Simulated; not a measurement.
System: PbSO₃, a cell derived from the structure in space group 11 by a strain and random displacements, 10 atoms in the cell.

```yaml
crystal:
  lattice:
    - [4.33824, 0.05697, -0.04510]
    - [0.06744, 5.21640, 0.01642]
    - [-1.78648, -0.00372, 6.08929]
  atoms:
    - { symbol: Pb, position: [0.11642, 0.09445, 0.35108] }
    - { symbol: Pb, position: [0.82976, 0.60080, 0.78471] }
    - { symbol: S, position: [0.55740, 0.59916, 0.22962] }
    - { symbol: S, position: [0.38887, 0.07559, 0.88446] }
    - { symbol: O, position: [0.20063, 0.60409, 0.20357] }
    - { symbol: O, position: [0.73419, 0.09283, 0.91543] }
    - { symbol: O, position: [0.65825, 0.37806, 0.38821] }
    - { symbol: O, position: [0.26001, 0.87211, 0.74046] }
    - { symbol: O, position: [0.25811, 0.32917, 0.73589] }
    - { symbol: O, position: [0.67917, 0.81595, 0.38468] }
```
Lattice in Å, positions in fractions of it.

Method: PBE, plane waves, PAW datasets (generated soft set 1) in a development build.

Cutoff 420 eV; k-mesh 3×2×2 Γ-centred; Fermi–Dirac smearing of 0.15 eV; no spin polarisation; no spin–orbit coupling.

The self-consistency threshold on the density residual (dr2_threshold) took the values 1e-3, 1e-4, 1e-5, 1e-6, 1e-8, 1e-10 eV.

Task: How loose may it be if the forces are to lie within 5 meV/Å (rms) of the tightest run?

Result: Even the loosest value tried, 1e-3 eV, does; the program's other convergence tests apply too.

```csv
threshold (eV),SCF iterations,E − E(tightest) (meV/atom),rms force change (meV/Å)
1e-3,7,0.005,2.50
1e-4,8,0.001,0.78
1e-5,9,0.000,0.28
1e-6,10,0.000,0.17
1e-8,12,0.000,0.00
1e-10,14,0.000,0.00
```

The k-mesh is coarse, so these values belong to this mesh and can lie far from the converged ones. Spin–orbit coupling is left out, which matters for 6p elements such as Tl, Pb and Bi.
